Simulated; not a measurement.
The system is CuCl2.

```
Cu Cl
1.0
     4.52065    0.00000    0.00000
     0.00000    4.52065    0.00000
     0.00000    0.00000    4.31771
Cu Cl
1 2
Direct
  0.00000 0.00000 0.00000
  0.00000 0.50000 0.00000
  0.50000 0.00000 0.00000
```

Measurements of this composition are mostly on another form, of space group No. 12.

* Program: an electronic-structure code
* Task: relaxation of cell and atoms
* Functional: r2SCAN
* Potentials or basis: built-in PAW
* Cutoff: 500 eV (not typed: the program's choice for these potentials)
* k mesh: 6 × 6 × 6
* Occupations: fermi-dirac, width 0.05 eV
* Spin: no spin polarisation
* Hubbard terms: Cu d U = 4 eV

At the start: volume 29.41 Å³/atom.

Question: How do energy, volume and symmetry change on relaxing?

Answer: It ends after 8 steps and the volume is 26.84 Å³/atom (-8.7 %); space group P4/mmm (No. 123, to 0.05 Å).

Step by step:
```tsv
step	energy change (eV)	largest force (eV/Å)	volume (Å³)
1	0.0000	0.0000	88.24
2	-0.0017	0.0000	87.36
3	-0.0068	0.0000	82.80
4	-0.0086	0.0000	82.07
5	-0.0094	0.0000	81.21
6	-0.0097	0.0000	80.18
7	-0.0097	0.0000	80.53
8	-0.0088	0.0000	80.53
```

Final structure:
```xyz
3
Lattice="4.5064 0.0000 0.0000 0.0000 4.5064 0.0000 0.0000 0.0000 3.9656" Properties=species:S:1:pos:R:3 pbc="T T T"
Cu    0.0000    0.0000    0.0000
Cl    0.0000    2.2532    0.0000
Cl    2.2532    0.0000    0.0000
```

Caveat: the plane-wave basis is chosen anew once the cell has moved, so the energies of steps on either side of that aren't comparable; an odd number of electrons without spin polarisation forces a metal; a magnetic or distorted state may lie lower; the run has no spin polarisation; U without spin polarisation on a metal has little footing; the PAW data sets come from PBE, with cores solved anew for the run's functional, which leaves a small shift of forces and pressure.

The r2SCAN+U cell relaxation behind this (3 atoms in its input) took 62 s on 2 threads of Arm Neoverse V1, with a peak memory of 0.64 GiB. Launch command: `dft run input.yaml --threads 2 --pin off --max-ram 5632MiB --backend cpu --events-out ev --progress --plain --runs-dir out`. The host was shared, so the time is rough. The program was a development build.
